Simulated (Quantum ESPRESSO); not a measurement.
# AlAs in Quantum ESPRESSO: the effect of functional

The system is AlAs.

```xyz
2
Lattice="0.0000 2.8304 2.8304 2.8304 0.0000 2.8304 2.8304 2.8304 0.0000" Properties=species:S:1:pos:R:3 pbc="T T T"
As    4.2456    4.2456    4.2456
Al    0.0000    0.0000    0.0000
```

Alike in all runs:

```yaml
Program: Quantum ESPRESSO 7.5
Task: band structure
Potentials_or_basis: SG15 PBE 1.2
Cutoff: 1020 eV
Density_cutoff: 4082 eV
k_mesh: 6 × 6 × 6
Occupations: fermi-dirac, width 0.05 eV
Spin: no spin polarisation
```

Task: One run gave: gap on the mesh 1.37 eV; pressure 2.6 GPa. Which functional did it use?
A. revTPSS
B. SCAN
C. rSCAN
D. r2SCAN

Result: A.

```csv
functional,gap on the mesh (eV),pressure (GPa)
r2SCAN,1.69,2.0
SCAN,1.68,1.7
revTPSS,1.37,2.6
rSCAN,1.68,1.9
```

Caveats: the potentials were made for another functional, which shifts forces and pressure.

Time and hardware: 4 timed runs behind this (inputs of 2 atoms) took 6.5 to 7 min of wall time each, on one thread of Intel Xeon Platinum 8223CL (Skylake/Cascade Lake). The hosts were shared with other jobs, which can slow a run.
